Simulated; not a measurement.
All numbers below come from DFT PBE, scalar-relativistic, plane waves, PAW. All cells share a 420 eV cutoff and Γ-centred k meshes spaced at most about 0.3 Å⁻¹ (about 0.25 or finer for metals, 2π included). No spin polarisation.

Temperature and zero-point effects are left out.

Compare these two cells of ZnAs2, each relaxed at this level.

A.

```xyz
3
Lattice="1.8258 1.0541 5.1566 -1.8258 1.0541 5.1566 0.0000 -2.1083 5.1566" Properties=species:S:1:pos:R:3 pbc="T T T"
Zn    0.0000    0.0000    0.0000
As    0.0000    0.0000   12.0765
As    0.0000    0.0000    3.3932
```

B.

```xyz
6
Lattice="3.6875 -3.6956 0.0000 3.6875 3.6956 0.0000 -3.6443 0.0000 4.1659" Properties=species:S:1:pos:R:3 pbc="T T T"
Zn    2.7764    0.9532    1.0415
Zn    0.9543   -0.9532    3.1244
As    0.9918   -0.9859    0.2847
As    4.5610   -0.9859    1.7982
As    2.7389    0.9859    3.8812
As   -0.8303    0.9859    2.3677
```

Task: Which would you expect to be lower, and how large is the difference?

Result: B is lower, by 87 meV/atom. A has the cadmium chloride type, space group R-3m (No. 166), 19.8 Å³/atom and no gap on its mesh; B has space group C2/c (No. 15), 18.9 Å³/atom and no gap. Counting As atoms around Zn (those within 1.25 times the shortest such distance or 1.15 times the sum of covalent radii; a plus sign parts nearer from farther groups), A has Zn 6+2 and B has Zn 6. B holds As–As pairs (shortest 2.49 Å); in A the shortest As–As distance is 2.66 Å, near bonding range too. The denser one is the lower, and pressure would at first widen the difference. Even the lower one lies +0.09 eV/atom against the reference forms of the elements (uncorrected), so neither is stable at this level. Origin: A, invented; B, invented, then shaken at random and relaxed again. The lowest form computed isn't among them: it has space group P2_1/c (No. 14), 24.2 Å³/atom, is reached from a Materials Project cell and lies 250 meV/atom below the best shown.

Cells relaxed within their symmetry can be saddle points. Some types were kept out of the candidates beforehand, so the set may lack a known form.
